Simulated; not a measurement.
All numbers below come from DFT PBE, scalar-relativistic, plane waves, PAW. All cells share a 420 eV cutoff and Γ-centred k meshes spaced at most about 0.3 Å⁻¹ (about 0.25 or finer for metals, 2π included). No spin polarisation.

All energies are static (0 K, no zero-point motion).

Question: Order these relaxed structures of Ta₂Ni by energy, lowest first, with the energy over the lowest of them.
A. Space group Fm-3m (No. 225), cubic, a = 5.952 Å. Ta is surrounded by 4 Ni at 2.58 Å and 6 Ta at 2.98 Å; around Ni lie 8 Ta at 2.58 Å.
B. Space group P6/mmm (No. 191), hexagonal, a = 4.599 Å, c = 2.677 Å. Ta is surrounded by 5 Ta at 2.66–2.68 Å and 6 Ni at 2.97 Å; Ni has 2 Ni at 2.68 Å and 12 Ta at 2.97 Å.
C. Space group I4/mcm (No. 140), tetragonal, a = 6.231 Å, c = 4.866 Å. Ta is surrounded by 4 Ni at 2.64 Å, 3 Ta at 2.80–2.92 Å, 4 Ta at 3.14 Å and 4 Ta at 3.32 Å; Ni has 2 Ni at 2.43 Å and 8 Ta at 2.64 Å.

Answer: C (0 meV/atom), A (566 meV/atom), B (738 meV/atom). Forms: C I4/mcm; A fluorite type, Fm-3m; B P6/mmm. Counting all near atoms (those within 1.25 times the shortest distance at each site; a plus sign parts nearer from farther groups): C has Ta 11, Ni 10; A has Ta 4+6, Ni 8; B has Ta 5+6, Ni 2+12. Origin: A and B, invented; C, reached from a cell as deposited in COD, among other starts. Shaken at random and relaxed again, C came back.

These runs have no spin–orbit coupling, which can matter for Ta. A magnetic state wasn't ruled out in cells without spin, among them I4/mcm, P6/mmm. Cells without such a test can be saddle points. Some candidate types were left out of the draw beforehand, so a known form may be missing.
